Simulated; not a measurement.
# Calculated with an electronic-structure code: HfSiSe, relaxation

The command:

```bash
dft run input.yaml --threads 1 --pin off --max-ram 2560MiB --backend cpu --events-out ev --progress --plain --runs-dir out
```

Input:

```yaml
crystal:
  lattice:
    - [3.600401, 0.0, 0.0]
    - [0.0, 3.600401, 0.0]
    - [0.0, 0.0, 8.252158]
  atoms:
    - { symbol: Hf, position: [0.0, 0.5, 0.259] }
    - { symbol: Hf, position: [0.5, 0.0, 0.741] }
    - { symbol: Si, position: [0.0, 0.0, 0.0] }
    - { symbol: Si, position: [0.5, 0.5, 0.0] }
    - { symbol: Se, position: [0.0, 0.5, 0.615] }
    - { symbol: Se, position: [0.5, 0.0, 0.385] }
  symmetry: { tolerance: 0.0003 }
kpoints:
  mp_grid: { grid: [5, 5, 2], shift: [0, 0, 0] }
magnetization:
  spin_polarized: false
scf:
  occupations: { method: fermi_dirac, width: 0.3 }
  n_extra_bands: 0
  max_iter: 60
hamiltonian:
  pseudopotentials: { kind: paw }
  xc: pbe
basis:
  ecutwfc: 420
output:
  forces: true
  stress: true
  eigenvalues: true
relax:
  max_steps: 40
  cell: {}
```

Origin of the cell: a database entry, scaled a little.

Output:

```
Error: inconsistent input (scf.n_extra_bands, scf.occupations.method): n_bands = 46 leaves no empty band above the 46 bands per channel that the deck's 92 electrons occupy, and the occupations search for the Fermi level (a smearing at a finite width, or tetrahedra): a level found among occupied bands alone can fill a metal as an insulator; raise scf.n_extra_bands until at least […]
```

What went wrong?

It holds too few bands: `scf.n_extra_bands` typed as 0; `scf.occupations` typed as { method: fermi_dirac, width: 0.3 }. The program refused the input.

Time and hardware: the run behind this (6 atoms in its input) lasted 0.08 s of wall time on one thread of Arm Neoverse V2, with a peak memory of 0.099 GiB. The host was shared, so the time is rough. The program was a development build.
